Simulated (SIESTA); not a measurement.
A run of SIESTA 5.4.2 is set up as follows.

The input InGa3N4.fdf:

```
SystemName                      InGa3N4
SystemLabel                     InGa3N4
NumberOfSpecies                 3
NumberOfAtoms                   8
%block ChemicalSpeciesLabel
  1  49 In
  2  31 Ga
  3   7 N
%endblock ChemicalSpeciesLabel

LatticeConstant                 1.0 Ang
%block LatticeVectors
     3.3056061984     0.0000000000     0.0000000000
    -1.6528030992     2.8627389427     0.0000000000
     0.0000000000     0.0000000000    10.8251640000
%endblock LatticeVectors
AtomicCoordinatesFormat         Fractional
%block AtomicCoordinatesAndAtomicSpecies
     0.0000000000     0.0000000000     0.9985340000  1  In
     0.0000000000     0.0000000000     0.4982240000  2  Ga
     0.6666666667     0.3333333333     0.7380090000  2  Ga
     0.6666666667     0.3333333333     0.2594910000  2  Ga
     0.0000000000     0.0000000000     0.7951790000  3  N
     0.0000000000     0.0000000000     0.3164360000  3  N
     0.6666666667     0.3333333333     0.5559650000  3  N
     0.6666666667     0.3333333333     0.0799630000  3  N
%endblock AtomicCoordinatesAndAtomicSpecies

%block kgrid.MonkhorstPack
    9   0   0  0.0
    0   9   0  0.0
    0   0   3  0.0
%endblock kgrid.MonkhorstPack
XC.Functional                   GGA
XC.Authors                      PBEsol
PAO.BasisSize                   DZP
PAO.EnergyShift                 0.003 Ry
Mesh.Cutoff                     800 Ry
OccupationFunction              FD
ElectronicTemperature           0.05 eV
MaxSCFIterations                120
SCF.MustConverge                false
SCF.Mixer.Method                Pulay
SCF.Mixer.Weight                0.25
SCF.Mixer.History               8
SCF.DM.Tolerance                5.0e-05
SCF.H.Tolerance                 1.0e-03 eV
WriteForces                     true
Charge.Mulliken                 end
BandLinesScale                  ReciprocalLatticeVectors
%block BandLines
    1    0.000000   0.000000   0.000000  \Gamma
   13    0.500000   0.000000   0.000000  M
    7    0.333333   0.333333   0.000000  K
   15    0.000000   0.000000   0.000000  \Gamma
    3    0.000000   0.000000   0.500000  A
   13    0.500000   0.000000   0.500000  L
    7    0.333333   0.333333   0.500000  H
   15    0.000000   0.000000   0.500000  A
    1    0.500000   0.000000   0.500000  L
    3    0.500000   0.000000   0.000000  M
    1    0.333333   0.333333   0.000000  K
    3    0.333333   0.333333   0.500000  H
%endblock BandLines
%block PAO.Basis
  In 4
  n=5 0 2
    6.955 0.000
  n=5 1 2
    9.500 0.000
  n=4 2 2
    4.114 0.000
  n=5 2 1
    9.500
  Ga 4
  n=4 0 2
    6.562 0.000
  n=4 1 2
    9.354 0.000
  n=3 2 2
    3.582 0.000
  n=4 2 1
    9.354
%endblock PAO.Basis
```

Potentials or basis: PseudoDojo 0.4 standard (PBEsol files), DZP (energy shift 0.003 Ry; two zetas on semicore shells).

Launch:

```sh
$ siesta InGa3N4.fdf > InGa3N4.out 2>&1
```

**Question.** Predict the pressure.

**Answer.** -3.2 GPa.

**Question.** Estimate the largest force.

**Answer.** 0.077 eV/Å.

**Question.** Estimate the band gap on the k mesh.

**Answer.** 0.60 eV, direct.

Stress tensor (GPa, compression positive):
```
-3.33  0.00  0.00
 0.00 -3.34  0.00
 0.00  0.00 -2.98
```

Caveat: spin-orbit coupling is left out, which moves the levels of the heavy elements; the basis of atomic orbitals isn't converged, which shifts pressures, moduli and gaps. A hybrid or GW would open this gap; PBEsol tends to underestimate it.

Time and hardware: the PBEsol band structure behind this (8 atoms in its input) needed 5.4 min (wall time) on one thread of Intel Xeon 6975P-C (Granite Rapids). The host was shared, so the time is rough.
